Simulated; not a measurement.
**LiBr: the effect of functional**

LiBr:

```
CELL_PARAMETERS angstrom
0.00000 2.71347 2.71347
2.71347 0.00000 2.71347
2.71347 2.71347 0.00000
ATOMIC_POSITIONS crystal
Br 0.50000 0.50000 0.50000
Li 0.00000 0.00000 0.00000
```

The cell isn't the ideal one: volume scaled by 0.96.

Alike in all runs:

- Program: an electronic-structure code
- Task: single point
- Potentials or basis: built-in PAW
- k mesh: 8 × 8 × 8
- Occupations: fermi-dirac, width 0.05 eV
- Spin: no spin polarisation

```tsv
functional	cutoff	gap on the mesh (eV)	pressure (GPa)
LDA	420 eV (not typed: the program's choice for these potentials)	4.83	-1.9
PBEsol	420 eV (not typed: the program's choice for these potentials)	?	?
r2SCAN	500 eV (not typed: the program's choice for these potentials)	6.02	0.9
```

**Question.** What does the run with functional PBEsol give?

**Answer.** gap on the mesh 4.95 eV; pressure -0.3 GPa.

Caveats: the PAW data sets come from PBE, with cores solved anew for the run's functional, which leaves a small shift of forces and pressure.

A k mesh can miss the band edges.

Wall times with 2 atoms in the input: LDA single point, 0.45 s; PBEsol single point, 0.48 s; r2SCAN single point, 1.2 s. They ran on 2 threads of Arm Neoverse V2. Each time covers all that its run computed. The hosts were shared, and the program was a development build.
